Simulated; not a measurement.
A 5-atom cell of Sr₃BiN (Pm-3m) from a materials database, relaxed with r2SCAN. The symmetry is Pm-3m (No. 221, cubic); conventional cell a = 5.224 Å, 28.52 Å³ an atom. Sr has 2 N at 2.61 Å and 4 Bi at 3.69 Å; Bi has 12 Sr at 3.69 Å; N has 6 Sr at 2.61 Å.

```cif
data_structure
_symmetry_space_group_name_H-M 'Pm-3m'
_symmetry_Int_Tables_number 221
_cell_length_a 5.2243
_cell_length_b 5.2243
_cell_length_c 5.2243
_cell_angle_alpha 90.000
_cell_angle_beta 90.000
_cell_angle_gamma 90.000
_cell_volume 142.59
loop_
_atom_site_label
_atom_site_type_symbol
_atom_site_symmetry_multiplicity
_atom_site_Wyckoff_symbol
_atom_site_fract_x
_atom_site_fract_y
_atom_site_fract_z
_atom_site_occupancy
Sr1 Sr 3 c 0.50000 0.50000 0.00000 1
Bi1 Bi 1 a 0.00000 0.00000 0.00000 1
N1 N 1 b 0.50000 0.50000 0.50000 1
```

The questions ask for values computed with a PAW code on this geometry. (Simulation; no magnetic order is allowed.)

Given (6×6×6 mesh): The PBE gap is direct at Γ: 0.27 eV.

**Question.** Estimate the gap with PBE+SOC on 6×6×6.

**Answer.** The PBE+SOC gap is direct at Γ: 0.03 eV. (This is within a few times the smearing of 0.02 eV, so the filling near the edges can be smeared.) The gap differs by -0.24 eV from PBE's.

**Question.** What does r2SCAN give for the gap (6×6×6 mesh)?

**Answer.** The r2SCAN gap is direct at Γ: 0.60 eV. The gap differs by +0.33 eV from PBE's.

**Question.** How does the gap change from PBE to HSE06 (4×4×4)?

**Answer.** With HSE06 the gap is 0.95 eV and direct, at Γ. The gap differs by +0.68 eV from PBE's.

**Question.** How does the gap change from PBE to PBE0 (4×4×4)?

**Answer.** PBE0 gives a direct gap of 1.56 eV at Γ. The gap differs by +1.29 eV from PBE's.

**Question.** Roughly how does the cost of the Hartree-Fock run (4×4×4) compare with r2SCAN's (6×6×6)?

**Answer.** About 16 times as much (2.5 core-minutes against 9 core-seconds, on 4 threads of Intel(R) Xeon(R) Platinum 8488C (Sapphire Rapids), on a shared host).

**Question.** What do these levels agree on?

**Answer.** r2SCAN covers 48 % of the step from PBE to HSE06, while HSE06 needs about 12 times r2SCAN's rough cost (on a coarser mesh). Spin-orbit coupling moves PBE's least or direct gap by up to 0.239 eV, so it has to be included where a tenth of an eV counts. Among these functionals the gap stays direct.

Only the levels marked +SOC include spin-orbit coupling.

Gaps or overlaps of about a tenth of an eV are at the limit of these meshes: between the points read a gap can be smaller or closed.

Small gaps with spin-orbit coupling can be splittings of inverted bands, not the fundamental gap; semilocal functionals often invert bands that the real crystal keeps in order.

Gaps under 0.1 eV (PBE+SOC) can't be told from a closed one: the bands may be in normal order or already inverted, which a gap's size doesn't show.
